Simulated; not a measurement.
## SrO: stiffness from a series of strains

```xyz
2
Lattice="0.0000 2.5698 2.5698 2.5698 0.0000 2.5698 2.5698 2.5698 0.0000" Properties=species:S:1:pos:R:3 pbc="T T T"
Sr    0.0000    0.0000    0.0000
O     2.5698    2.5698    2.5698
```

Atom numbers follow the list: Sr1, O2.

The conventional cell has a = 5.140 Å, b = 5.140 Å, c = 5.140 Å, α = 90.00°, β = 90.00°, γ = 90.00°. Around Sr (atom 1) lie 6 O at 2.57 Å. O (atom 2) is surrounded by 6 Sr at 2.57 Å.

The cell is COD entry 1100027, as deposited and not checked against the literature; nothing was relaxed. It is an old determination, and later ones may differ.

Theory: DFT, PBE, all-electron LAPW, scalar-relativistic.

Sampling and basis: a Γ-centred 8×8×8 k mesh, Fermi–Dirac smearing of 0.02 eV, basis error target 0.25 meV/atom, no spin polarisation.

The strain is applied along the Cartesian axes of the cell as listed (the other components stay zero). Fractional coordinates are held (clamped ions).

σ is the change of stress from the unstrained cell, whose pressure is 2.92 GPa (positive in compression); in σ tension is positive, so slopes are stress–strain coefficients at that pressure.

Only quantities that a quadratic follows smoothly over the whole series are listed; rougher ones are left out.

```tsv
εzz	σzz (GPa)	σxx (GPa)
-0.0300	-6.83	-1.67
-0.0200	-4.27	-1.09
-0.0100	-2.01	-0.53
0.0000	0.00	0.00
0.0100	1.77	0.51
0.0300	4.70	1.46
```

(1) Fit the series and read off the stiffness at zero strain.

(2) One run, at εzz = 0.0200, is withheld. Predict its row.

## Answers

(1) Least-squares fits y = p0 + p1 x + p2 x² to the rows give σzz (GPa): p1 = 192, p2 = -1200; σxx (GPa): p1 = 52.2, p2 = -120. So C11 = 192 GPa and C12 = 52 GPa, which gives B = (C11 + 2 C12)/3 = 99 GPa.

(2) The fits give 3.36, 1.00; the run gave 3.33, 0.99.

Time and hardware: 7 timed runs behind this (inputs of 2 atoms) took 9.4 to 15 s of wall time each (median 13 s), on one thread of Intel Xeon Platinum 8488C (Sapphire Rapids), where recorded. Launch command of the longest: `dft run input.yaml --threads 1 --pin off --max-ram 3072MiB --backend cpu --events-out ev --progress --plain --runs-dir out`. Some hosts were shared, and the program was a development build.
